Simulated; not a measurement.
PtS:

```xyz
4
Lattice="3.4945 0.0000 0.0000 0.0000 3.4945 0.0000 0.0000 0.0000 6.1163" Properties=species:S:1:pos:R:3 pbc="T T T"
Pt    0.0000    1.7472    0.0000
Pt    1.7472    0.0000    3.0581
S     0.0000    0.0000    1.5291
S     0.0000    0.0000    4.5872
```

The cell comes from a database or a generator and needn't be the stable form of this composition.

Base run:

```yaml
Program: an electronic-structure code
Functional: PBE
Potentials_or_basis: all-electron LAPW, scalar-relativistic
Cutoff: 281 eV (chosen from the basis error)
Basis_error_allowed: 0.002 eV/atom
k_mesh: 8 × 8 × 5
Occupations: fermi-dirac, width 0.05 eV
Spin: no spin polarisation
```

Its results: band gap on the k mesh 0.49 eV, direct; pressure 2.6 GPa.

**Question.** The run is repeated on the same cell with these changes: functional from PBE to r2SCAN. What comes out?

**Answer.** Band gap on the k mesh 0.81 eV, direct; pressure 0.0 GPa.

r2SCAN gives the wider gap, since meta-GGAs in the generalised Kohn-Sham scheme recover part of the derivative discontinuity.

Caveats: spin-orbit coupling is left out, which moves the levels of the heavy elements.

Wall times with 4 atoms in the input: r2SCAN band structure, 40 s; PBE band structure, 44 s. They ran on 2 threads of Intel Xeon Platinum 8259CL (Skylake/Cascade Lake). Each time covers all that its run computed. The hosts were shared with other jobs. The program was a development build.
